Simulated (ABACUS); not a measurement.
## BeTe: equation of state with PBE

The system is BeTe.

```
Te Be
1.0
     0.00000    2.77000    2.77000
     2.77000    0.00000    2.77000
     2.77000    2.77000    0.00000
Te Be
1 1
Cartesian
  4.1550 4.1550 4.1550
  0.0000 0.0000 0.0000
```

```yaml
Program: ABACUS 3.10.1
Task: equation of state
Functional: PBE
Potentials_or_basis: PseudoDojo NC FR 0.4 PBE standard
Cutoff: 1361 eV
Density_cutoff: 5442 eV
Basis: DZP LCAO (the cutoffs set its grid)
k_mesh: 5 × 5 × 5
Occupations: fermi-dirac, width 0.05 eV
Spin: spin-orbit coupling, no magnetisation
```

| Property | Result |
| --- | --- |
| Equilibrium volume | 23.31 Å³/atom (rough: see the caveat) |
| Bulk modulus | 56 GPa (rough) |

Energy against volume, from the lowest point:
```
volume (Å³/atom)  energy (meV/atom)
          19.979             102.94
          20.829              50.91
          21.679              17.69
          22.529               0.00
```

All runs of the series together: 45 s on 4 threads of Intel(R) Xeon(R) 6975P-C (Granite Rapids), with other jobs on the host.

Caveat: the k mesh is coarse (spacing up to 0.39 Å⁻¹), so the values aren't converged; the atomic orbitals were generated for these runs and aren't a published set; the minimum lies near or beyond the end of the volumes run; the basis of atomic orbitals isn't converged, which shifts pressures, moduli and gaps.
